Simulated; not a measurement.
**MnPt: a faulty run and its cure**

Someone meant to compute MnPt with PBE, plane waves and PAW and wrote this input.

```yaml
crystal:
  lattice:
    - [2.83, 0.0, 0.0]
    - [0.0, 2.83, 0.0]
    - [0.0, 0.0, 3.66]
  atoms:
    - { symbol: Mn, position: [0.0, 0.0, 0.0], spin: 4.13 }
    - { symbol: Pt, position: [0.5, 0.5, 0.5], spin: 0.42 }
basis:
  ecutwfc: 420
kpoints:
  mp_grid: { grid: [14, 14, 12] }
hamiltonian:
  xc: pbe
scf:
  occupations: { method: gaussian, width: 0.1 }
  n_extra_bands: 0
output:
  forces: true
  stress: true
  eigenvalues: true
  populations: true
magnetization:
  spin_polarized: true
```

Command:

```bash
dft run input.yaml --threads 1 --pin off --max-ram 2560MiB --backend cpu --events-out ev --progress --plain --runs-dir out
```

Output, shortened:

```text
Error: inconsistent input (scf.n_extra_bands): n_bands = 17 cannot host the net starting moment |Σ_I m_I| = 4.5500 μB: with N_el = 33 the majority spin channel must hold (N_el + |M|)/2 = 18.7750 electrons at no more than one per band — at least 19 bands (17 bands cap the reachable moment at 2·n_bands − N_el = 1.0000 μB); raise scf.n_extra_bands until at least 19 bands are solved (omitted, it auto-derives to 23)
```

Problem. What is wrong, and how is it cured?

Solution. The fault is too few bands for the starting moment. The majority spin channel needs (N + |M|)/2 bands for N electrons and a moment M. The cure is more bands.

Mended input, as a difference (which also takes the starting moments of the reference run):

```diff
 crystal:
   atoms:
-    - { symbol: Mn, position: [0.0, 0.0, 0.0], spin: 4.13 }
+    - { symbol: Mn, position: [0.0, 0.0, 0.0], spin: 4.05 }
 scf:
-  n_extra_bands: 0
```

Result of the mended run: a pressure of 4.70 GPa, no gap, site moments (μB) Mn +3.75, Pt +0.39.

The mended run took 31 s on 1 thread of Arm Neoverse V1, on a shared host, peak memory 0.52 GiB.